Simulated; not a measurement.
## BaCuGe: how the energy converges with the cutoff

BaCuGe, P1, a = 4.238 Å, b = 4.233 Å, c = 5.102 Å, α, β, γ = 89.7°, 90.7°, 120.9°. The program: PBE, PAW, cutoff varied, Γ-centred 8×8×6 mesh on 3 atoms, Gaussian smearing 0.10 eV; no spin polarisation. Single points at one geometry with displaced atoms, the cutoff alone changed; ΔE is the energy at zero smearing over the run at 420 eV. The runs up to 350 eV lie under the cutoff recommended for these PAW datasets.

| cutoff (eV) | ΔE (meV/atom) |
| --- | --- |
| 200 | ? |
| 250 | 1266.90 |
| 300 | 138.63 |
| 350 | 7.80 |

**Question.** Assume ΔE falls exponentially with the cutoff, fit y = ln ΔE against x, the cutoff in eV, to the other rows, and predict the missing value.

**Answer.** y = 7.144, 4.932, 2.054. Means x = 300.0, y = 4.7100; Σ(Δx)² = 5000, ΣΔxΔy = -254.5; the slope is their ratio. y = 19.98 − 0.05090 x, a factor of ten per 45 eV. At 200 eV this gives ΔE = 18033.74 meV/atom. The run gave 8107.96, a ratio of 2.22. Between neighbouring rows the decay runs from a factor of ten per 40 eV to one per 62 eV, so one exponential is only a rough guide.

2 further runs of this set didn't finish or converge.

Timing: 5 of the runs behind this (PBE single point; inputs of 3 atoms) took 16 to 39 s of wall time each (median 24 s), on 2 threads (processor not recorded). The program was a development build.
